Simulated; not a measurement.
# Energy ranking of SF6 structures

Theory: DFT PBE, scalar-relativistic, plane waves, PAW. All cells share a 420 eV cutoff and Γ-centred k meshes spaced at most 0.3 Å⁻¹ (0.19 for metals, 2π included).

All energies are static (0 K, no zero-point motion). The comparison covers the computed candidates alone. For metals, differences of a few meV/atom aren't resolved. No dispersion correction is applied, so the spacing between layers, chains or molecules is poorly fixed, and with it the volume and density (SF6 Im-3m, SF6 C2/m, SF6 Pm-3m). Magnetic atoms first started from parallel or listed moments, and other orders weren't tried. A dash marks a run without spin. The functional can misorder magnetic and non-magnetic phases.

| # | started from | space group | atoms | V (Å³/atom) | ΔE (meV/atom) | gap on mesh (eV) | net m per atom / largest site m (μB) |
| --- | --- | --- | --- | --- | --- | --- | --- |
| 1 | database cell | Im-3m (No. 229) | 7 | 17.6 | 0 | 6.05 | - |
| 2 | database cell | C2/m (No. 12) | 21 | 17.3 | 0 | 6.13 | - |
| 3 | sites of a reported CaB6 cell | Pm-3m (No. 221) | 7 | 26.0 | 2185 | 0.00 | 0.31 / 2.10 |

The first two are tied within the noise. The first: Space group Im-3m (No. 229), cubic, a = 6.266 Å. Around S lie 6 F at 1.60 Å; F has 1 S at 1.60 Å. Its energy against the elements is -1.750 eV/atom. Energies over the elements count from the lowest elemental structures computed at the same level (F₂ as a molecule), with no empirical corrections.

```cif
data_structure
_symmetry_space_group_name_H-M 'Im-3m'
_symmetry_Int_Tables_number 229
_cell_length_a 6.2662
_cell_length_b 6.2662
_cell_length_c 6.2662
_cell_angle_alpha 90.000
_cell_angle_beta 90.000
_cell_angle_gamma 90.000
_cell_volume 246.04
loop_
_atom_site_label
_atom_site_type_symbol
_atom_site_symmetry_multiplicity
_atom_site_Wyckoff_symbol
_atom_site_fract_x
_atom_site_fract_y
_atom_site_fract_z
_atom_site_occupancy
S1 S 2 a 0.00000 0.00000 0.00000 1
F1 F 12 e 0.00000 0.00000 0.74544 1
```

The second: Space group C2/m (No. 12), monoclinic, a = 15.413 Å, b = 8.954 Å, c = 5.282 Å, β = 95.8°. Around S on Wyckoff site i (2 atoms of the primitive cell) lie 6 F at 1.60 Å; S on Wyckoff site a (1 atom of the primitive cell) is coordinated by 6 F at 1.60 Å; around F on Wyckoff site j (4 atoms of the primitive cell) lie 1 S at 1.60 Å; F on Wyckoff site i (2 atoms of the primitive cell) is coordinated by 1 S at 1.60 Å.

Cost: 7 of the runs behind this (inputs of 2 to 32 atoms) took 3.8 s to 5.5 min of wall time each (median 25 s), on 1 to 10 threads of Intel Xeon Platinum 8259CL (Skylake/Cascade Lake) or Intel Xeon Platinum 8488C (Sapphire Rapids), where recorded. Among them: PBE relaxation (2 atoms), 25 s on one thread; PBE cell relaxation (4 runs, 7 to 32 atoms), 8.8 s to 5.5 min each on 1 to 4 threads. Launch command of the longest: `dft run input.yaml --threads 4 --pin off --max-ram 10240MiB --backend cpu --events-out ev --progress --plain --runs-dir out`. The times give a sense of scale, and aren't a controlled comparison. Some hosts were shared with other jobs. The program was a development build.
